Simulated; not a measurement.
HoSe:

```
Ho Se
1.0
     0.00000    2.84000    2.84000
     2.84000    0.00000    2.84000
     2.84000    2.84000    0.00000
Ho Se
1 1
Direct
  0.00000 0.00000 0.00000
  0.50000 0.50000 0.50000
```

A run of the program on this cell left the log below. Logs are shortened: lines on timing, memory, paths and dates and some standing lists are left out, and cuts for length are marked.

```text
Warning: RAYON_NUM_THREADS=2 ignored (pool sized by the plan → 2); use --threads N
Engine: dft, aarch64-unknown-linux-gnu
Pseudopotentials: kind: paw
Pseudopotential: Ho, paw, valence charge 21, recommended cutoff 420 eV (normal), Ho.paw
Pseudopotential: Se, paw, valence charge 16, recommended cutoff 420 eV (normal), Se.paw
Functional definition: BLYP
  parameter beta = 0.0042
  parameter a = 0.04918
  parameter b = 0.132
  parameter c = 0.2533
  parameter d = 0.349
  exchange = b88_x(beta = beta)
  correlation = lyp_c(a = a, b = b, c = c, d = d)
Crystal: 2 atoms, lattice volume = 45.813 Å³
Basis set: ecut = 420 eV, 893 PW (Γ), exchange–correlation on 54×54×54 points (8 copies of the dense FFT grid, shifted against one another)
Bands: 25, of which v1, the nominal top of the filled ones, is band 19 counted from 1 (18 counted from 0)
Symmetry: 48 space group operations
Space group: Fm-3m (ITA 225), of the structure as read, at distance tolerance 3.6e-5 Å
Magnetic group: BNS 225.116 (UNI 1618), of the structure as read, at distance tolerance 3.6e-5 Å
k-points: 16 of 216
Non-local potential: Ho, projectors of the file, l = 0: 3, l = 1: 2, l = 2: 2, l = 3: 3
Non-local potential: Se, projectors of the file, l = 0: 2, l = 1: 2, l = 2: 3, l = 3: 1
PAW form: soft (Blöchl's): semilocal exchange-correlation on the pseudo side does not see the compensation charge
PAW frozen core: Ho, regenerated for the run's functional, and the local potential with it (the file was generated under x = pbe(κ = 0.804, μ = 0.2195149727645171), c = pbe(β = 0.06672455060314922))
PAW frozen core: Se, regenerated for the run's functional, and the local potential with it (the file was generated under x = pbe(κ = 0.804, μ = 0.2195149727645171), c = pbe(β = 0.06672455060314922))
PAW one-centre angular grid: Ho, 590 points (default); XC on 64 Gauss nodes
PAW one-centre angular grid: Se, 590 points (default); XC on 64 Gauss nodes
Initial density: superposition of atomic densities (chi_scale 0.1, normalization cell, long waves kept (reshape's long-wave potential 0.00 eV rms))
Starting moments: Σ|m| = 4 μB on 1 of 2 sites
Initial wavefunctions: pseudopotential atomic-orbital guess
Functional: x = b88, c = lyp
SCF iter   1: F=—  HF=-16826.429914 eV  |F-HF|=—  |Δ(HF+E_count)|=         —  Δρ=5.76e-2 (↑4.15e-2 ↓5.76e-2)  dr2=6.35e0  dr2_m=7.29e-2  M=3.343 μB ∫|m|=3.393 μB  β_m=0.30  ethr=3.10e-3  ⟨swp⟩=5.7  Hψ=3180  notcnv=0
Mixer restart at iter 1: flushing history
[... 111 lines left out ...]
Fermi energy:    12.500592 eV
--- Per-component energies (eV) ---
  E_band       = -325.840150
  E_kinetic    = 484.568660
  E_local      = -6259.189308  (includes V_loc(G=0)·N_el)
  E_nonlocal   = 44.592259
  E_hartree    = 2861.423621
  E_xc         = -293.099922
  E_vxc        = -313.180086  (∫ρ·V_xc dr)
  E_paw        = -8963.905456  (= ΣΔE_a)
  E_vpaw       = -5.478388  (= ΣTr[D̂ρ^β])
  E_aug_tail   = -0.000561  (compensation charges beyond the density's cutoff)
  E_ewald      = -4700.518819
  E_core_change = 0.353127  (= ΣΔE_core)
  E_smearing   = -0.031953  (= −TS)
  E_closure    = 0.000000  (closes the sum)
  Σ components = -16825.808352   (vs F -16825.808352, Δ=0.00e0)
--- Forces (eV/Å), atoms counted from 1 ---
  atom   1  Ho    -0.00000000     0.00000000     0.00000000
  atom   2  Se    -0.00000000     0.00000000     0.00000000
  max |Σ_I F_I| component: 1.05e-29 eV/Å
--- Stress (GPa, compression-positive) ---
        0.005139      -0.000000      -0.000000
       -0.000000       0.005139       0.000000
       -0.000000      -0.000000       0.005139
  P = ⅓ Tr σ = 0.0051 GPa (0.051 kbar)
--- Band table (eV; the first three rows and the last of 32) ---
  k-point 0 ↑: bands = ["-35.9750", "-35.9750", "-35.9687", "-35.9687", "-35.9687", "-35.8327", "-10.9764", "-10.9764", "-10.9764", "-1.9341", "9.4153", "9.4153", "9.4153", "9.8628", "9.8628", "9.8628", "10.4814", "11.0485", "11.0485", "11.0485", "12.7640", "13.3376", "13.3376", "13.3376", "14.1423"]
  k-point 1 ↑: bands = ["-35.9751", "-35.9751", "-35.9687", "-35.9687", "-35.9687", "-35.8316", "-11.0179", "-10.9793", "-10.9793", "-1.7622", "8.4697", "9.1435", "9.1435", "9.8486", "9.8486", "9.8634", "10.4872", "10.7382", "10.8134", "10.8134", "13.3075", "13.7768", "13.7768", "14.4244", "15.0688"]
  k-point 2 ↑: bands = ["-35.9751", "-35.9751", "-35.9687", "-35.9686", "-35.9686", "-35.8295", "-11.0986", "-10.9850", "-10.9850", "-1.3952", "7.1106", "8.6458", "8.6458", "9.8241", "9.8241", "9.8645", "10.5010", "10.6128", "10.6290", "10.6290", "13.9024", "14.8308", "14.8308", "16.1944", "16.9881"]
  k-point 15 ↓: bands = ["-35.9774", "-35.9766", "-35.9703", "-35.9702", "-35.9701", "-34.4421", "-10.1080", "-10.0670", "-10.0556", "-1.3629", "8.0215", "8.2674", "8.5364", "11.8636", "12.2531", "12.3082", "12.3596", "13.0418", "13.4449", "13.5515", "13.7253", "15.1634", "15.7084", "16.4375", "17.0076"]
--- Relaxed structure (4 steps of the walk, 4 accepted, 1 SCFs on fresh bases) ---
  F+E_penalty+E_count = -16825.80835243 eV   max|allowed force component| = 2.104e-30 eV/Å   (the final SCF, on the basis selected at the relaxed cell)
  cell:  # Å, volume = 54.4460 Å³
    - [7.5156737595951315e-34, 3.0082359246741914, 3.0082359246741914]
    - [3.0082359246741914, 8.916901046493145e-34, 3.0082359246741914]
    - [3.0082359246741914, 3.0082359246741914, 3.948913325494082e-34]
  atoms:
    - { symbol: Ho, position: [-1.0596005415867692e-35, 6.357603249522543e-36, 1.483440758220224e-35] }
    - { symbol: Se, position: [0.49999999999999994, 0.49999999999999994, 0.49999999999999994] }
```

Write the input and the command behind it.

Relaxation of cell and atoms with BLYP, collinear spin, ferromagnetic start. The files as run (others can give the same):

input.yaml
```yaml
crystal:
  lattice:
    - [0.0, 2.84, 2.84]
    - [2.84, 0.0, 2.84]
    - [2.84, 2.84, 0.0]
  atoms:
    - { symbol: Ho, position: [0.0, 0.0, 0.0], spin: 4.0 }
    - { symbol: Se, position: [0.5, 0.5, 0.5] }
hamiltonian:
  xc: blyp
  pseudopotentials: { kind: paw }
magnetization:
  spin_polarized: true
kpoints:
  mp_grid: { grid: [6, 6, 6] }
scf:
  occupations: { method: fermi_dirac, width: 0.05 }
output:
  forces: true
  stress: true
  eigenvalues: true
relax:
  f_tol: 0.01
  max_steps: 40
  cell: { stress_tol: 0.05 }
```

Potentials or basis: built-in PAW.
Run with:
```console
$ dft run input.yaml --threads 2 --pin off --max-ram 5632MiB --backend cpu --events-out ev --progress --plain --runs-dir out
```

Caveat: the volume moved by over 15 %; the magnetic or orbital state may not be the lowest; the plane-wave basis is chosen anew once the cell has moved, so the energies of steps on either side of that aren't comparable; spin-orbit coupling is left out, which moves the levels of the heavy elements; without U or exact exchange the f levels are misplaced, which can shift volumes; the PAW data sets come from PBE, with cores solved anew for the run's functional, which leaves a small shift of forces and pressure.

Run time: the BLYP cell relaxation behind this (2 atoms in its input) took 9.3 s on 2 threads of Arm Neoverse V2, with a peak memory of 0.36 GiB. The host was shared with other jobs. The program was a development build.
